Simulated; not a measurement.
Crystal: CaAs2Pd2.

```
Pd As Ca
1.0
    -2.15490    2.15490    5.11336
     2.15490   -2.15490    5.11336
     2.15490    2.15490   -5.11336
Pd As Ca
2 2 1
Direct
  0.25000 0.75000 0.50000
  0.75000 0.25000 0.50000
  0.62025 0.62025 0.00000
  0.37975 0.37975 0.00000
  0.00000 0.00000 0.00000
```

The cell is a database's computed one.

- Program: an electronic-structure code
- Task: relaxation of cell and atoms
- Functional: PBEsol
- Dispersion: D3(BJ)-ATM
- Potentials or basis: built-in PAW
- Cutoff: 420 eV (not typed: the program's choice for these potentials)
- k mesh: 9 × 9 × 9
- Occupations: fermi-dirac, width 0.05 eV
- Spin: no spin polarisation

At the start: volume 19.00 Å³/atom.

Where does the relaxation end?

It ends after 5 steps and the volume is 17.90 Å³/atom (-5.8 %); space group I4/mmm (No. 139, to 0.05 Å).

The path:
```
step  energy change (eV)  largest force (eV/Å)  volume (Å³)
   1              0.0000                0.2329        94.98
   2             -0.1022                0.2260        88.39
   3             -0.1088                0.0181        89.63
   4             -0.1090                0.0057        89.48
   5             -0.1079                0.0059        89.48
```

Final structure:
```yaml
crystal:
  lattice:
    - [-2.10795, 2.10795, 5.03421]
    - [2.10795, -2.10795, 5.03421]
    - [2.10795, 2.10795, -5.03421]
  atoms:
    - { symbol: Pd, position: [0.25000, 0.75000, 0.50000] }
    - { symbol: Pd, position: [0.75000, 0.25000, 0.50000] }
    - { symbol: As, position: [0.61947, 0.61947, 0.00000] }
    - { symbol: As, position: [0.38053, 0.38053, 0.00000] }
    - { symbol: Ca, position: [0.00000, 0.00000, 0.00000] }
```

Caveat: the plane-wave basis is chosen anew once the cell has moved, so the energies of steps on either side of that aren't comparable; pairwise dispersion overbinds metals, which lowers pressure and volume; the PAW data sets come from PBE, with cores solved anew for the run's functional, which leaves a small shift of forces and pressure.

Time and hardware: a run of the calculation behind this (5 atoms in its input) took 1.7 min on one thread of Intel Xeon at 2.3 GHz, with a peak memory of 0.61 GiB. Command: `dft run input.yaml --threads 1 --pin off --max-ram 3584MiB --backend cpu --events-out ev --progress --plain --runs-dir out`. The host was shared, and the program was a development build.
